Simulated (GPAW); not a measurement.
# ZrPbO3 (Pm-3m) in GPAW: convergence with k mesh

Aim: find how far k mesh must go before the results for ZrPbO3 settle, at PBE. This setting moves, with any that are tied to it; all else stays.

Everything below comes from runs of GPAW 26.7.0. Logs are shortened: lines on timing, memory, paths and dates and some standing lists are left out, and cuts for length are marked. The log counts tension as positive stress, the text compression.

### Step 1. The structure

The structure is cubic, space group Pm-3m (No. 221). The conventional cell has a = 4.209 Å, b = 4.209 Å, c = 4.209 Å, α = 90.00°, β = 90.00°, γ = 90.00°. Around Pb (site symmetry m-3m) lie 12 O at 2.98 Å. Zr (site symmetry m-3m) is surrounded by 6 O at 2.10 Å. O (site symmetry 4/mmm) has 2 Zr at 2.10 Å as nearest neighbours.

The cell is a database's computed one.

### Step 2. With k mesh 2 × 2 × 2

Input file run.py:

```python
from ase.dft.bandgap import bandgap
from ase.io import read, write
from ase.units import GPa
from gpaw import GPAW, PW

atoms = read('ZrPbO3.xyz')

calc = GPAW(mode=PW(800),
            xc='PBE',
            kpts={'size': (2, 2, 2), 'gamma': True},
            occupations={'name': 'fermi-dirac', 'width': 0.05},
            nbands=38,
            convergence={'density': 1e-05, 'energy': 1e-05},
            maxiter=100,
            txt='gpaw.txt')
atoms.calc = calc
energy = atoms.get_potential_energy()
forces = atoms.get_forces()
stress = atoms.get_stress()
calc.write('gs.gpw')
write('result.traj', atoms)
print(f'Energy: {energy:.6f} eV')
print('Forces (eV/A):')
print(forces.round(4))
print('Stress (GPa):', (stress / GPa).round(3))
print('Fermi level:', round(calc.get_fermi_level(), 4), 'eV')
print(f'Gap: {bandgap(calc)[0]:.4f} eV, direct: {bandgap(calc, direct=True)[0]:.4f} eV')
```

Input file ZrPbO3.xyz:

```xyz
5
Lattice="4.2089330000 0.0000000000 0.0000000000 0.0000000000 4.2089330000 0.0000000000 0.0000000000 0.0000000000 4.2089330000" Properties=species:S:1:pos:R:3 pbc="T T T"
Pb     2.1044665000      2.1044665000      2.1044665000
Zr     0.0000000000      0.0000000000      0.0000000000
O      0.0000000000      2.1044665000      0.0000000000
O      0.0000000000      0.0000000000      2.1044665000
O      2.1044665000      0.0000000000      0.0000000000
```

Potentials or basis: GPAW PAW data sets (gpaw-data 1.2.1), pw.

Launch:

```sh
OMP_NUM_THREADS=1 python run.py
```

gpaw.txt:

```text
__  _  _
 | _ |_)|_||  |
 |__||  | ||/\| - 26.7.0

Input parameters:
  mode=PW(ecut=800.0),
  convergence={'density': 1e-05, 'energy': 1e-05},
  kpts=MonkhorstPack(size=(2, 2, 2), gamma=True),
  maxiter=100,
  nbands=38,
  occupations=Occupations(name='fermi-dirac', width=0.05),
  xc=XC(name='PBE')

Diagonalizing LCAO Hamiltonian
Converting LCAO to pw mode
    .---------.
   /|         |
  / |         |
 *  |         |
 |  |  Pb     |
 |  .---------.
 O /         /
 |/         /
 Zr---O----*

Atoms  # Å, Bohr magnetons
|   | symbol |        x |        y |        z |    initial magnetic moments |
|---|--------|----------|----------|----------|-----------------------------|
| 0 |     Pb | 2.104467 | 2.104467 | 2.104467 | ( 0.0000,  0.0000,  0.0000) |
| 1 |     Zr | 0.000000 | 0.000000 | 0.000000 | ( 0.0000,  0.0000,  0.0000) |
| 2 |      O | 0.000000 | 2.104467 | 0.000000 | ( 0.0000,  0.0000,  0.0000) |
| 3 |      O | 0.000000 | 0.000000 | 2.104467 | ( 0.0000,  0.0000,  0.0000) |
| 4 |      O | 2.104467 | 0.000000 | 0.000000 | ( 0.0000,  0.0000,  0.0000) |

Unit cell  # Å
| periodic |        x |        y |        z |  lengths |    angles |
|----------|----------|----------|----------|----------|-----------|
|      yes | 4.208933 | 0.000000 | 0.000000 | 4.208933 | 90.000000 |
|      yes | 0.000000 | 4.208933 | 0.000000 | 4.208933 | 90.000000 |
|      yes | 0.000000 | 0.000000 | 4.208933 | 4.208933 | 90.000000 |

Number of symmetries: 48
Symmetry operations  # r_c * U_cc + t_c -> r_c
|    | kind |            matrix            |
|----|------|------------------------------|
|  0 |  E   |  1, 0, 0,  0, 1, 0,  0, 0, 1 |
|  1 |  σ   |  1, 0, 0,  0, 1, 0,  0, 0,-1 |
|  2 |  σ   |  1, 0, 0,  0, 0, 1,  0, 1, 0 |
|  3 |  C4  |  1, 0, 0,  0, 0, 1,  0,-1, 0 |
|  4 |  C4  |  1, 0, 0,  0, 0,-1,  0, 1, 0 |
|  5 |  σ   |  1, 0, 0,  0, 0,-1,  0,-1, 0 |
|  6 |  σ   |  1, 0, 0,  0,-1, 0,  0, 0, 1 |
|  7 |  C2  |  1, 0, 0,  0,-1, 0,  0, 0,-1 |
|  8 |  σ   |  0, 1, 0,  1, 0, 0,  0, 0, 1 |
|  9 |  C2  |  0, 1, 0,  1, 0, 0,  0, 0,-1 |
| 10 |  C3  |  0, 1, 0,  0, 0, 1,  1, 0, 0 |
[... 177 lines left out ...]
xc functional:
  name: PBE with 2 nearest neighbor stencil

convergence criteria:
- Maximum integral of absolute [dens]ity change: 1e-05 electrons / valence electron
- Maximum [total energy] change in last 3 cyles: 1e-05 eV / valence electron
- Maximum integral of absolute [eigenst]ate change: 4e-08 eV^2 / valence electron
maximum number of iterations: 100

SCF iterations
|iter     | |      energy | eigst |  dens |
|---------|-|-------------|-------|-------|
|iter:   1| |  -45.522199 | +0.32 |       |
|iter:   2| |  -43.473489 | -1.30 | -0.84 |
|iter:   3| |  -38.475443 | -0.56 | -0.90 |
|iter:   4| |  -38.408896 | -2.14 | -1.46 |
|iter:   5| |  -38.393998 | -2.88 | -1.68 |
|iter:   6| |  -38.394807 | -4.29 | -2.49 |
|iter:   7| |  -38.394973 | -5.13 | -2.93 |
|iter:   8| |  -38.394973c| -6.64 | -3.91 |
|iter:   9| |  -38.394974c| -7.61c| -4.34 |
|iter:  10| |  -38.394974c| -8.44c| -5.22c|

Converged in 10 steps
Energy contributions relative to reference atoms: (reference = -671290.591503)

Energy contributions:
  Kinetic:          41.891060
  Coulomb:         -47.629773
  Zero:              0.732795
  External:          0.000000
  Xc:              -33.389056
  Entropy:          -0.000000
  Spinorbit:         0.000000
  ----------------------------
  Free energy:     -38.394974
  Extrapolated:    -38.394974

dipole moment: (-38.978436, -38.978436, -38.978436)  # |e|*Ang

Fermi level: 7.010
Eigenvalues  # (at kpt = [0.000, 0.000, 0.000])
| band index |      eig [eV] | occ [0-2] |
|------------|---------------|-----------|
|          0 |       -41.589 |     2.000 |
|        ... |               |           |
|         14 |         3.429 |     2.000 |
|         15 |         3.429 |     2.000 |
|         16 |         4.961 |     2.000 |
|         17 |         4.961 |     2.000 |
|         18 |         4.961 |     2.000 |
|         19 |         5.439 |     2.000 |
[... 8 lines left out ...]
|         28 |        12.835 |     0.000 |
|         29 |        12.835 |     0.000 |
|        ... |               |           |
|         37 |        23.283 |     0.000 |

Gap: 2.178 eV
Transition (v -> c):
  (s=0, k=2, n=21, [0.50, 0.50, 0.00]) -> (s=0, k=1, n=22, [0.50, 0.00, 0.00])
Direct/indirect transitions are different
Direct gap: 2.320 eV
Transition at: (s=0, k=1, n=21, [0.50, 0.00, 0.00])

Forces  # eV/Ang
|        x |        y |        z |
|----------|----------|----------|
|  0.00000 |  0.00000 |  0.00000 |  # Pb   0
|  0.00000 |  0.00000 |  0.00000 |  # Zr   1
| -0.00000 | -0.00000 |  0.00000 |  # O    2
|  0.00000 |  0.00000 |  0.00000 |  # O    3
| -0.00000 | -0.00000 | -0.00000 |  # O    4

Stress tensor  # eV/Ang^3
|        x |        y |        z |
|----------|----------|----------|
| 0.009842 | 0.000000 | 0.000000 |
| 0.000000 | 0.009842 | 0.000000 |
| 0.000000 | 0.000000 | 0.009842 |

# Writing to gs.gpw (mode='')
```

stdout:

```text
Energy: -38.394974 eV
Forces (eV/A):
[[ 0.  0.  0.]
 [ 0.  0.  0.]
 [-0. -0.  0.]
 [ 0.  0.  0.]
 [-0. -0. -0.]]
Stress (GPa): [1.577 1.577 1.577 0.    0.    0.   ]
Fermi level: 7.0098 eV
Gap: 2.1781 eV, direct: 2.3204 eV
```

It took 11 s on 1 thread of Arm Neoverse V2, shared host; peak memory 0.19 GiB.

Results:

```
Free energy            : -38.3950 eV
Pressure               : -1.6 GPa
Band gap on the k mesh : 2.18 eV, indirect (least direct gap 2.32 eV)
```

### Step 3. With k mesh 3 × 3 × 3

run.py: that of step 2 with these lines changed.

```diff
@@ -9,3 +9,3 @@
             xc='PBE',
-            kpts={'size': (2, 2, 2), 'gamma': True},
+            kpts={'size': (3, 3, 3), 'gamma': True},
             occupations={'name': 'fermi-dirac', 'width': 0.05},
```

ZrPbO3.xyz is that of step 2.

Potentials or basis: GPAW PAW data sets (gpaw-data 1.2.1), pw.

Launch:

```sh
OMP_NUM_THREADS=1 python run.py
```

Run time: 11 s. Hardware: 1 thread of Arm Neoverse V2, shared host; peak memory 0.19 GiB.

Results:

```yaml
Free_energy: -39.0034 eV
Pressure: -3.3 GPa
Band_gap_on_the_k_mesh: 3.46 eV, indirect (least direct gap 3.70 eV)
```

### Step 4. With k mesh 4 × 4 × 4

run.py: that of step 3 with these lines changed.

```diff
@@ -9,3 +9,3 @@
             xc='PBE',
-            kpts={'size': (3, 3, 3), 'gamma': True},
+            kpts={'size': (4, 4, 4), 'gamma': True},
             occupations={'name': 'fermi-dirac', 'width': 0.05},
```

ZrPbO3.xyz is that of step 3.

Launch:

```sh
OMP_NUM_THREADS=1 python run.py
```

Wall time 23 s (1 thread of Arm Neoverse V2, shared host); peak memory 0.21 GiB.

It converged, with:

```
Free energy            : -39.0428 eV
Pressure               : -3.4 GPa
Band gap on the k mesh : 2.27 eV, indirect (least direct gap 2.39 eV)
```

### Step 5. With k mesh 5 × 5 × 5

run.py: that of step 4 with these lines changed.

```diff
@@ -9,3 +9,3 @@
             xc='PBE',
-            kpts={'size': (4, 4, 4), 'gamma': True},
+            kpts={'size': (5, 5, 5), 'gamma': True},
             occupations={'name': 'fermi-dirac', 'width': 0.05},
```

ZrPbO3.xyz is that of step 4.

Launch:

```sh
OMP_NUM_THREADS=1 python run.py
```

Wall time 23 s (1 thread of Arm Neoverse V2, shared host); peak memory 0.21 GiB.

It converged, with:

```
Free energy            : -39.0551 eV
Pressure               : -3.4 GPa
Band gap on the k mesh : 2.77 eV, indirect (least direct gap 3.03 eV)
```

### Step 6. With k mesh 6 × 6 × 6

run.py: that of step 5 with these lines changed.

```diff
@@ -9,3 +9,3 @@
             xc='PBE',
-            kpts={'size': (5, 5, 5), 'gamma': True},
+            kpts={'size': (6, 6, 6), 'gamma': True},
             occupations={'name': 'fermi-dirac', 'width': 0.05},
```

ZrPbO3.xyz is that of step 5.

Potentials or basis: GPAW PAW data sets (gpaw-data 1.2.1), pw.

Launch:

```sh
OMP_NUM_THREADS=1 python run.py
```

Wall time 43 s (1 thread of Arm Neoverse V2, shared host); peak memory 0.24 GiB.

Results (log left out):

```
Free energy            : -39.0559 eV
Pressure               : -3.4 GPa
Band gap on the k mesh : 2.27 eV, indirect (least direct gap 2.39 eV)
```

### Step 7. With k mesh 7 × 7 × 7

run.py: that of step 6 with these lines changed.

```diff
@@ -9,3 +9,3 @@
             xc='PBE',
-            kpts={'size': (6, 6, 6), 'gamma': True},
+            kpts={'size': (7, 7, 7), 'gamma': True},
             occupations={'name': 'fermi-dirac', 'width': 0.05},
```

ZrPbO3.xyz is that of step 6.

Launch:

```sh
OMP_NUM_THREADS=1 python run.py
```

Wall time 43 s (1 thread of Arm Neoverse V2, shared host); peak memory 0.24 GiB.

The run converged. Its results:

| Property | Result |
| --- | --- |
| Free energy | -39.0562 eV |
| Pressure | -3.4 GPa |
| Band gap on the k mesh | 2.55 eV, indirect (least direct gap 2.74 eV) |

### Step 8. With k mesh 9 × 9 × 9

run.py: that of step 7 with these lines changed.

```diff
@@ -9,3 +9,3 @@
             xc='PBE',
-            kpts={'size': (7, 7, 7), 'gamma': True},
+            kpts={'size': (9, 9, 9), 'gamma': True},
             occupations={'name': 'fermi-dirac', 'width': 0.05},
```

ZrPbO3.xyz is that of step 7.

Launch:

```sh
OMP_NUM_THREADS=1 python run.py
```

Run time: 73 s. Hardware: 1 thread of Arm Neoverse V2, shared host; peak memory 0.29 GiB.

Results (log left out):

| Item | Value |
| --- | --- |
| Free energy | -39.0563 eV |
| Pressure | -3.4 GPa |
| Band gap on the k mesh | 2.44 eV, indirect (least direct gap 2.61 eV) |

### Step 9. Result

```tsv
k mesh	energy less the tightest run, at zero smearing (meV/atom)	pressure (GPa)	gap on the mesh (eV)	SCF cycles	CPU time (s)	peak memory (GiB)
2 × 2 × 2	132.27	-1.58	2.178	10	11	0.19
3 × 3 × 3	10.59	-3.31	3.463	10	11	0.19
4 × 4 × 4	2.70	-3.35	2.266	10	23	0.21
5 × 5 × 5	0.24	-3.39	2.770	10	23	0.21
6 × 6 × 6	0.09	-3.39	2.271	10	43	0.24
7 × 7 × 7	0.01	-3.39	2.547	10	43	0.24
9 × 9 × 9	0.00	-3.39	2.443	10	73	0.29
```

Against the tightest run, the energy stays within 1 meV/atom from 5 × 5 × 5 on; the pressure stays within 0.1 GPa from 3 × 3 × 3 on. Not settled before the last step: the gap on the mesh (to 0.01 eV). Meshes of other sizes hit other points, so gaps and Fermi surfaces needn't settle smoothly. The tightest run that finished is the yardstick and may itself not be fully converged.

Caveats: spin-orbit coupling is left out, which as a rule narrows the gap of such compounds by several tenths of an eV; an odd mesh through Γ misses points on the zone boundary, where band edges often lie.
